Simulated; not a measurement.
# Find the missing element

Cell vectors (Å):

```
-1.5785  1.5785  4.1545
 1.5785 -1.5785  4.1545
 1.5785  1.5785 -4.1545
```

| atom | a | b | c |
| --- | --- | --- | --- |
| X | 0.3387 | 0.3387 | 0.0000 |
| X | 0.6613 | 0.6613 | 0.0000 |
| Os | 0.0000 | 0.0000 | 0.0000 |

Computed with r²SCAN, all-electron LAPW, scalar-relativistic. k mesh 10×10×10, strains of ±0.005, fixed occupations.

Elastic constants of a crystal by Kohn-Sham DFT: slopes of the stress over finite engineering strains of the given cell, Voigt indices, Cartesian axes as in the cell vectors.

| index | elastic (GPa) |
| --- | --- |
| 11 | 358.1 |
| 12 | 131.2 |
| 13 | 125.3 |
| 33 | 363.6 |
| 44 | 204 |
| 66 | 170.4 |

Q: All X atoms are one element. Which one was computed?

A: Al; the crystal is Al₂Os (I4/mmm, a database entry that needn't be its stable phase).

Keep in mind: no spin-orbit coupling on heavy atoms.

Time and hardware: the r2SCAN elastic-constant run behind this (3 atoms in its input) needed 31 min of wall time on 2 threads of Intel Xeon at 2.5 GHz (Skylake/Cascade Lake), with a peak memory of 1.4 GiB. The host was shared with other jobs. The program was a development build.
